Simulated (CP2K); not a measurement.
The system is Os.

```
CELL_PARAMETERS angstrom
2.73410 0.00000 0.00000
-1.36705 2.36780 0.00000
0.00000 0.00000 4.31970
ATOMIC_POSITIONS crystal
Os 0.66667 0.33333 0.75000
Os 0.33333 0.66667 0.25000
```

Program: CP2K 2026.2. Alike in all runs: no spin polarisation; cell as given; k mesh 11 × 11 × 6.

**Question.** Order these runs on this cell by their pressure, lowest first.
A. level PBE; potentials or basis POTENTIAL_UZH Os GTH-PBE-q16; TZVP-MOLOPT-PBE-GTH basis; smearing gaussian 0.011 eV; NGRIDS 5; potentials Os GTH-PBE-q16 of POTENTIAL_UZH
B. level LDA; potentials or basis GTH_POTENTIALS Os GTH-PADE-q16; TZVP-MOLOPT-PBE-GTH basis; smearing fermi-dirac 0.05 eV; NGRIDS 5; potentials Os GTH-PADE-q16 of GTH_POTENTIALS; points a segment of the path (NPOINTS) 8; bands added on the path 6
C. level RPBE; potentials or basis POTENTIAL_UZH Os GTH-PBE-q16; TZVP-MOLOPT-PBE-GTH basis; smearing fermi-dirac 0.05 eV; NGRIDS 4; potentials Os GTH-PBE-q16 of POTENTIAL_UZH; points a segment of the path (NPOINTS) 8; bands added on the path 4

**Answer.** B (-29.8 GPa), A (6.8 GPa), C (10.2 GPa).

Caveats: the basis of atomic orbitals isn't converged, which shifts pressures, moduli and gaps; the pressure on the cell as given is tens of GPa (some runs); the potentials were made for another functional, which shifts forces and pressure (some runs).

Wall-clock times with 2 atoms in the input: PBE single point, 87 s; RPBE band structure, 88 s; LDA band structure, 95 s. They ran on one thread of Arm Neoverse V1. Launch command of the longest: `OMP_NUM_THREADS=1 cp2k.psmp -i os_bands.inp -o os_bands.out`. Each time covers all that its run computed. The hosts were shared, so the times are rough.
